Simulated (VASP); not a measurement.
Set up this calculation in VASP 6.6.1, as the native input.

| Item | Value |
| --- | --- |
| Task | single point |
| Functional | PBE |
| Potentials or basis | VASP PAW PBE potentials, release 64 (Al) |
| Cutoff | 520 eV |
| k mesh | 24 × 24 × 24 |
| Occupations | gaussian, width 0.15 eV |
| Spin | no spin polarisation |
| Dipole correction | no |
| Further INCAR settings | ALGO = Fast; EDIFF = 1e-07; NBANDS = 8 |

The structure of Al lies in POSCAR:

```
Al
1.0
   -2.1381448172      1.6350519191      1.6350519191
    1.6350519191     -2.1381448172      1.6350519191
    1.6350519191      1.6350519191     -2.1381448172
Al
1
Direct
    0.0000000000      0.0000000000      0.0000000000
```

This isn't the form of Al at room conditions, which is fcc.

One way to write it, as run:

INCAR

```
SYSTEM = Al
PREC = Accurate ; ENCUT = 520
EDIFF = 1E-7 ; ISMEAR = 0
SIGMA = 0.15 ; LREAL = .False.
LASPH = .True. ; NELM = 100
ALGO = Fast ; ISIF = 2
LWAVE = .False. ; LCHARG = .False.
GGA = PE ; NBANDS = 8
```

KPOINTS

```
regular mesh
0
Gamma
  24 24 24
  0 0 0
```

Potentials or basis: VASP PAW PBE potentials, release 64 (Al).

Run with:

```console
$ cat potpaw_PBE.64/Al/POTCAR > POTCAR
$ mpirun -np 1 vasp_std > vasp.out
```

Results of the run:

| Quantity | Value |
| --- | --- |
| Pressure | 56.8 GPa |
| Band gap on the k mesh | none (metal or under the smearing width) |

Caveat: the pressure on the cell as given is tens of GPa.

It took 2.5 min on 1 thread of AMD EPYC 9R45 96-Core Processor (Zen 5), with other jobs on the host, peak memory 0.23 GiB.
